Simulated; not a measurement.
How much do the gradients of Ba2SrV2O8 depend on the method?

Cell: a Materials Project structure (computed, not necessarily an observed phase).

Space group R3m:H (No. 160); a = 5.8480, c = 21.1592 Å, γ = 120.00°.

```csv
site,Wyckoff,site symmetry,x,y,z
Ba1,3a,3m,0.0000,0.0000,0.2039
Ba2,3a,3m,0.0000,0.0000,0.0002
Sr,3a,3m,0.0000,0.0000,0.7950
V4,3a,3m,0.0000,0.0000,0.5927
V5,3a,3m,0.0000,0.0000,0.4081
O6,3a,3m,0.0000,0.0000,0.6753
O7,3a,3m,0.0000,0.0000,0.3266
O8,9b,.m,0.1622,0.3243,0.5641
O11,9b,.m,0.8371,0.6742,0.4353
```

One atom of each set is listed; the run and its k-mesh use a cell of 13 atoms with edges of 7.82, 7.82, 7.82 Å.

First run. Method: Kohn–Sham DFT, PBE, plane waves and PAW, scalar-relativistic, 420 eV cutoff, Γ-centred 5×5×5 k-points, Fermi–Dirac smearing 0.02 eV.

```
site  V_zz (10²¹ V/m²)     η
 Ba1            -11.76  0.00
 Ba2            -19.37  0.00
  Sr             -6.47  0.00
  V4             -1.12  0.00
  V5             -0.68  0.00
  O6              1.38  0.00
  O7              0.81  0.00
  O8             -2.00  0.65
 O11             -2.20  0.05
```

Second run. The same atoms and settings, except that the functional is r2SCAN and the cutoff is 500 eV.

Task: What does the second run give?

Result: 

```json
{"site": "Ba1", "V_zz": "-12.13", "η": "0.00", "change of V_zz": "-0.37"}
{"site": "Ba2", "V_zz": "-20.2", "η": "0.00", "change of V_zz": "-0.81"}
{"site": "Sr", "V_zz": "-6.69", "η": "0.00", "change of V_zz": "-0.22"}
{"site": "V4", "V_zz": "-1.14", "η": "0.00", "change of V_zz": "-0.02"}
{"site": "V5", "V_zz": "-0.66", "η": "0.00", "change of V_zz": "+0.02"}
{"site": "O6", "V_zz": "1.56", "η": "0.00", "change of V_zz": "+0.18"}
{"site": "O7", "V_zz": "0.99", "η": "0.00", "change of V_zz": "+0.18"}
{"site": "O8", "V_zz": "-2.16", "η": "0.84", "change of V_zz": "-0.16"}
{"site": "O11", "V_zz": "-2.40", "η": "0.19", "change of V_zz": "-0.20"}
```

The largest change of V_zz is on Ba2, from -19.37 to -20.2. In per cent, |V_zz| changes by +3 to +4 on Ba, +4 on Sr, -3 to +2 on V, +8 to +22 on O (all sites that start above 0.5). Where |V_zz| stays above 0.1, η moves most on O8, from 0.65 to 0.84.

Without spin–orbit coupling (the program notes it for Ba and Sr) the gradients can shift by some per cent, and by up to a factor of two, as the program warns.
For the first run: The largest force is 0.8 eV/Å, so the atoms aren't at the calculated equilibrium and relaxing them would move these values.
For the second run: At this cell the r2SCAN pressure is -7 GPa, so with r2SCAN the cell would shrink if it were relaxed. The entry's cell may itself be off. The largest force is 1.2 eV/Å, so the atoms aren't at the calculated equilibrium and relaxing them would move these values.

Cost: of two timed runs behind this (inputs of 13 atoms), the shorter took 35 s of wall time and the longer 81 s, on one thread of Arm Neoverse V2. Launch command: `dft run input.yaml --threads 1 --pin off --max-ram 2560MiB --backend cpu --events-out ev --progress --plain --runs-dir out`. The hosts were shared, so the times are rough. The program was a development build.
